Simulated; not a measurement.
Tl2S with potassium replacing Tl — gradients around a point defect

Defect: potassium replacing Tl, neutral cell, 27 atoms; a cell of Tl2S (space group R3) built from a COD entry, with the ions relaxed around the defect (PBE).

```yaml
crystal:
  lattice:
    - [6.07500, 3.50740, 6.06333]
    - [-6.07500, 3.50740, 6.06333]
    - [0.00000, -7.01481, 6.06333]
  atoms:
    - { symbol: Tl, position: [0.05195, 0.99521, 0.73078] }
    - { symbol: Tl, position: [0.73837, 0.06227, 0.98430] }
    - { symbol: Tl, position: [0.01272, 0.72694, 0.05478] }
    - { symbol: Tl, position: [0.38744, 0.37352, 0.97857] }
    - { symbol: Tl, position: [0.99081, 0.37180, 0.33433] }
    - { symbol: Tl, position: [0.32161, 0.98800, 0.39759] }
    - { symbol: Tl, position: [0.70750, 0.65238, 0.32149] }
    - { symbol: Tl, position: [0.31678, 0.70753, 0.69075] }
    - { symbol: Tl, position: [0.66201, 0.31595, 0.69840] }
    - { symbol: K, position: [0.36657, 0.99472, 0.02104] }
    - { symbol: Tl, position: [0.01152, 0.35330, 0.95943] }
    - { symbol: Tl, position: [0.95293, 0.99952, 0.35107] }
    - { symbol: Tl, position: [0.61315, 0.27176, 0.33492] }
    - { symbol: Tl, position: [0.33832, 0.61007, 0.31543] }
    - { symbol: Tl, position: [0.28738, 0.33889, 0.60903] }
    - { symbol: Tl, position: [0.94240, 0.62138, 0.67590] }
    - { symbol: Tl, position: [0.67135, 0.94096, 0.61197] }
    - { symbol: Tl, position: [0.64506, 0.68052, 0.94428] }
    - { symbol: S, position: [0.03182, 0.04513, 0.04339] }
    - { symbol: S, position: [0.30216, 0.29606, 0.28694] }
    - { symbol: S, position: [0.62510, 0.62867, 0.63466] }
    - { symbol: S, position: [0.02644, 0.68519, 0.37410] }
    - { symbol: S, position: [0.37091, 0.03408, 0.68258] }
    - { symbol: S, position: [0.69755, 0.37585, 0.03438] }
    - { symbol: S, position: [0.97678, 0.29830, 0.64995] }
    - { symbol: S, position: [0.63174, 0.96532, 0.28158] }
    - { symbol: S, position: [0.32523, 0.67230, 0.00395] }
```

Sites (sets of like atoms) are named by element and the number of their first atom in this list.

The defect sits at fractional position (0.3666, 0.9947, 0.0210).

Level of theory: DFT, PBE, plane waves and PAW, scalar-relativistic, 420 eV cutoff, Γ-centred 2×2×2 k-points, Fermi–Dirac smearing 0.01 eV.

Conventions: |V_zz| ≥ |V_yy| ≥ |V_xx|, η = (V_xx − V_yy)/V_zz, C_Q = eQV_zz/h.

Moments used: Q(39K) = 60.30 mb; Q(33S) = -69.40 mb. A dash for C_Q marks nuclei without such a moment.

The last gradient column comes from a run on the pure host: its own cell of 27 atoms at the same lattice, PBE, 3×3×3 k-points, ions relaxed with PBE. Small differences can come from the two k-meshes.

Question: What gradients do the nuclei at and around the defect feel?

Answer: The run is not spin-polarised.

| site | atoms alike | distance (Å) | V_zz (10²¹ V/m²) | η | C_Q (MHz) | V_zz (η) in the pure host |
| --- | --- | --- | --- | --- | --- | --- |
| K | 1 | 0.00 | -0.60 | 0.44 | -0.880 | Tl 10.53 (0.77) |
| S19 | 1 | 3.05 | -3.18 | 0.63 | 5.34 | -1.34 (0.00) |
| S27 | 1 | 3.10 | -3.02 | 0.28 | 5.07 | -1.47 (0.27) |
| S23 | 1 | 3.10 | -2.97 | 0.84 | 4.99 | -1.85 (0.41) |
| Tl6 | 1 | 3.45 | -10.16 | 0.72 | – | -9.39 (0.91) |
| Tl4 | 1 | 3.51 | -15.31 | 0.45 | – | -9.39 (0.91) |
| Tl2 | 1 | 3.55 | -12.91 | 0.79 | – | -12.97 (0.48) |
| S26 | 1 | 3.64 | -2.36 | 0.52 | 3.96 | -1.47 (0.27) |
| Tl18 | 1 | 3.69 | -12.55 | 0.53 | – | -12.65 (0.64) |
| S20 | 1 | 3.91 | -1.71 | 0.58 | 2.88 | -1.38 (0.00) |
| Tl14 | 1 | 4.19 | 10.88 | 0.89 | – | -11.80 (0.72) |
| Tl1 | 1 | 4.24 | -13.89 | 0.25 | – | -12.97 (0.48) |
| S25 | 1 | 5.54 | -1.56 | 0.36 | 2.62 | -1.47 (0.27) |
| Tl16 | 1 | 6.62 | -16.52 | 0.38 | – | -12.65 (0.64) |

The nearest sites are listed, then the nearest (where missing) and the farthest of each element: 14 of 27 sites, with |V_zz| up to 17.21 on the others.

Against the pure host, among the host's own atoms, the gradient tensor moves most on Tl2 at 3.55 Å, by 12.05 along its most changed direction (V_zz from -12.97 to -12.91); on Tl16, the farthest listed (6.62 Å), it moves by 5.18. On S19, S23 and Tl14 the largest value lies along another axis than in the host, so the two V_zz can't be compared directly.

The impurity has 3 S at 3.05–3.10 Å. It stands 0.4 Å off the host's site.

The defect repeats with the cell of 27 atoms, so it feels its images. Tl16 lies about as near to a second image as to the first, so V_zz and η there (zeros too) aren't those beside a lone defect. Spin–orbit coupling is left out, which by the program's warning shifts gradients at and beside heavy atoms such as Tl by some per cent, and by up to a factor of two. Where η is near 1 the sign of V_zz means little.

Run times: of two timed runs behind this (inputs of 27 atoms), the shorter took 2.9 min of wall time and the longer 7.5 min, on 1 to 4 threads of Arm Neoverse N1 or Arm Neoverse V1. Launch command of the longer: `dft run input.yaml --threads 1 --pin off --max-ram 3072MiB --backend cpu --events-out ev --progress --plain --runs-dir out`. The machines were shared, so the times are rough. The program was a development build.
